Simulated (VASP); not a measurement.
The system is GeSe.

```
Se Ge
1.0
     0.00000    2.80845    2.80845
     2.80845    0.00000    2.80845
     2.80845    2.80845    0.00000
Se Ge
1 1
Cartesian
  2.8085 2.8085 2.8085
  0.0000 0.0000 0.0000
```

Measurements of this composition are mostly on another form, of space group No. 62.

```yaml
Program: VASP 6.6.1
Task: single point
Functional: PBE
Potentials_or_basis: VASP PAW PBE potentials, release 64 (Se, Ge_d)
Cutoff: 520 eV
k_mesh: 8 × 8 × 8
Occupations: fermi-dirac, width 0.05 eV
Spin: no spin polarisation
```

On this cell: pressure 1.5 GPa; largest force zero by symmetry; band gap on the k mesh 0.14 eV, direct.

The same run follows on a disturbed copy (atoms moved at random, drawn with an rms of 0.05 Å):

```
Se Ge
1.0
     0.00000    2.80845    2.80845
     2.80845    0.00000    2.80845
     2.80845    2.80845    0.00000
Se Ge
1 1
Direct
  0.50977 0.48119 0.50416
  0.97946 0.01149 0.99643
```

Question: What changes?

Answer: The energy moves by -3.8 meV/atom; pressure 1.8 GPa; largest force 0.086 eV/Å; band gap on the k mesh 0.18 eV, direct.

Forces on the atoms (eV/Å):
```
Se  -0.041  0.075  0.000
Ge   0.041 -0.075  0.000
```

Stress tensor (GPa, compression positive):
```
 1.79 -0.23  0.00
-0.23  1.99  0.00
 0.00  0.00  1.69
```

The energy falls, though the first cell shows no forces: that form is unstable against this distortion, unless noise or another electronic state is at work.

A k mesh can miss the band edges.

Timing: of two timed runs behind this (PBE single point; inputs of 2 atoms), the shorter took 17 s of wall time and the longer 2.6 min, on one MPI rank of Intel Xeon Platinum 8488C (Sapphire Rapids). Launch command: `mpirun -np 1 vasp_std > vasp.out`. The hosts were shared with other jobs, which can slow a run.
